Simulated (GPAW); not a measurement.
Crystal: CdSe.

```
CELL_PARAMETERS angstrom
0.00000 3.07027 3.07027
3.07027 0.00000 3.07027
3.07027 3.07027 0.00000
ATOMIC_POSITIONS crystal
Cd 0.00000 0.00000 0.00000
Se 0.25000 0.25000 0.25000
```

Measurements of this composition are mostly on another form, of space group No. 186.

* Program: GPAW 26.7.0
* Task: relaxation of cell and atoms
* Functional: LDA
* Potentials or basis: the program's PAW data sets (release 1.2.1) made for this functional
* Cutoff: 600 eV
* Basis: pw
* k mesh: 8 × 8 × 8
* Occupations: fermi-dirac, width 0.05 eV
* Spin: no spin polarisation

At the start: pressure -3.4 GPa; volume 28.94 Å³/atom.

How do energy, volume and symmetry change on relaxing?

Over 9 steps the energy falls by 21.8 meV/atom and the volume is 26.89 Å³/atom (-7.1 %); space group F-43m (No. 216, to 0.05 Å).

The path:
| step | energy change (eV) | largest force (eV/Å) | pressure (GPa) | volume (Å³) |
| --- | --- | --- | --- | --- |
| 1 | 0.0000 | 0.0000 | -3.43 | 57.88 |
| 2 | -0.0108 | 0.0000 | -3.03 | 57.35 |
| 3 | -0.0271 | 0.0000 | -2.24 | 56.36 |
| 4 | -0.0405 | 0.0000 | -1.06 | 55.06 |
| 5 | -0.0433 | 0.0000 | 0.43 | 53.64 |
| 6 | -0.0434 | 0.0000 | 0.41 | 53.66 |
| 7 | -0.0434 | 0.0000 | 0.38 | 53.68 |
| 8 | -0.0435 | 0.0000 | 0.33 | 53.72 |
| 9 | -0.0436 | 0.0000 | 0.28 | 53.78 |

Final structure:
```yaml
crystal:
  lattice:
    - [0.00000, 2.99588, 2.99588]
    - [2.99588, 0.00000, 2.99588]
    - [2.99588, 2.99588, 0.00000]
  atoms:
    - { symbol: Cd, position: [0.00000, 0.00000, 0.00000] }
    - { symbol: Se, position: [0.25000, 0.25000, 0.25000] }
```

Caveat: the real-space grid changes only in steps as the cell moves.

The LDA cell relaxation behind this (2 atoms in its input) took 2 min of wall time on one thread of Arm Neoverse V1. The host was shared with other jobs.
